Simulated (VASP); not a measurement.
## CuO (Tenorite): single point with revPBE+D3(BJ)

The system is CuO (Tenorite).

```
Cu O
1.0
     2.34185   -1.71130    0.00000
     2.34185    1.71130    0.00000
    -0.85003    0.00000    5.05787
Cu O
2 2
Direct
  0.50000 0.00000 0.50000
  0.00000 0.50000 0.00000
  0.41840 0.58160 0.75000
  0.58160 0.41840 0.25000
```

* Program: VASP 6.6.1
* Task: single point
* Functional: revPBE
* Dispersion: D3(BJ)
* Potentials or basis: VASP PAW PBE potentials, release 64 (Cu, O)
* Cutoff: 520 eV
* k mesh: 10 × 10 × 5
* Occupations: fermi-dirac, width 0.05 eV
* Spin: no spin polarisation

The pressure is 1.7 GPa. The largest force is 0.170 eV/Å, the band gap on the k mesh is none (metal or under the smearing width) and the dispersion energy per atom is -0.556 eV.

Forces in eV/Å, atoms in the order of the input:
```
Cu   0.000  0.000  0.000
Cu   0.000  0.000  0.000
O    0.000 -0.170  0.000
O    0.000  0.170  0.000
```

Stress tensor (GPa, compression positive):
```
 1.54  0.00 -1.61
 0.00  1.96  0.00
-1.61  0.00  1.54
```

Levels at points of the mesh, in eV from the Fermi level:
| k point | band 14 | band 15 | band 16 | band 17 | band 18 | band 19 | band 20 | band 21 |
| --- | --- | --- | --- | --- | --- | --- | --- | --- |
| (0.00, 0.00, 0.00) | -2.23 | -2.17 | -1.67 | 0.21 | 0.94 | 1.75 | 6.09 | 8.22 |
| (0.50, 0.00, 0.00) | -1.62 | -1.52 | -1.43 | 0.01 | 0.25 | 4.94 | 6.38 | 7.01 |
| (0.50, 0.50, 0.00) | -2.14 | -1.67 | -1.23 | -0.67 | 1.07 | 3.41 | 7.18 | 8.58 |

Run time: 100 s on 1 thread of AMD EPYC 9R14 (Zen 4), on a shared host, peak memory 0.22 GiB.

Caveat: the PAW data sets were made with another functional, which shifts forces and pressure a little; the run has no spin polarisation; semilocal functionals often make such compounds metallic where correlation or magnetic order opens a gap, which also shifts bond lengths; pairwise dispersion overbinds metals, which lowers pressure and volume. With open d or f shells a metallic result of revPBE can be an artefact of self-interaction; +U or a hybrid may open a gap.
